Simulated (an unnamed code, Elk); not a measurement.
Bonding profile in SnSb

```yaml
crystal:
  lattice:
    - [2.15341, 1.24327, 3.57375]
    - [-2.15341, 1.24327, 3.57375]
    - [0.00000, -2.48655, 3.57375]
  atoms:
    - { symbol: Sn, position: [0.00000, 0.00000, 0.00000] }
    - { symbol: Sb, position: [0.50000, 0.50000, 0.50000] }
```

Atom numbers follow the list: Sn1, Sb2.

The cell is COD entry 9013158, as deposited and not checked against the literature; nothing was relaxed. It is an old determination, and later ones may differ.

Spin–orbit coupling is left out, though it moves levels of the heavy atoms by tenths of an eV or more.

Level of theory: DFT, PBE, all-electron APW+lo, Dirac cores, scalar-relativistic bands in Elk 11.2.3 with local patches.

Numerical set-up: a Γ-centred 8×8×8 k mesh, Fermi–Dirac smearing of 0.0816 eV, R·Kmax = 8 on the mean sphere radius, lmax = 10, no spin polarisation; the unnamed code's LAPW agrees with Elk's plain run of this crystal in finding no gap (where the two part, Elk's levels and gaps are left out).

The line runs from the nucleus of Sn1 to its nearest neighbour, Sb2 or a periodic image of it, 3.062 Å away.

Sphere radii: Sn 2.60, Sb 2.60 bohr.

The ELF can kink where the line crosses a sphere's surface.

Rows next to the minimum are withheld:

```
x (Å)  density (e/Å³)   ELF
0.104             824  0.39
0.311            31.7  0.26
0.519            10.9  0.74
0.727            2.42  0.42
0.934           0.726  0.23
1.972           0.456  0.39
2.180           0.927  0.25
2.387            3.27  0.44
2.595            15.8  0.76
2.803            52.3  0.19
```

Q: What are the place and value of the density minimum between the two nuclei?

A: 0.25 e/Å³, about 1.51 Å from Sn1, where the ELF is 0.53.

Wall-clock with 2 atoms in the input: unnamed code, 71 s, on one thread (processor not recorded). Time covers all that its run computed. The unnamed code was a development build.
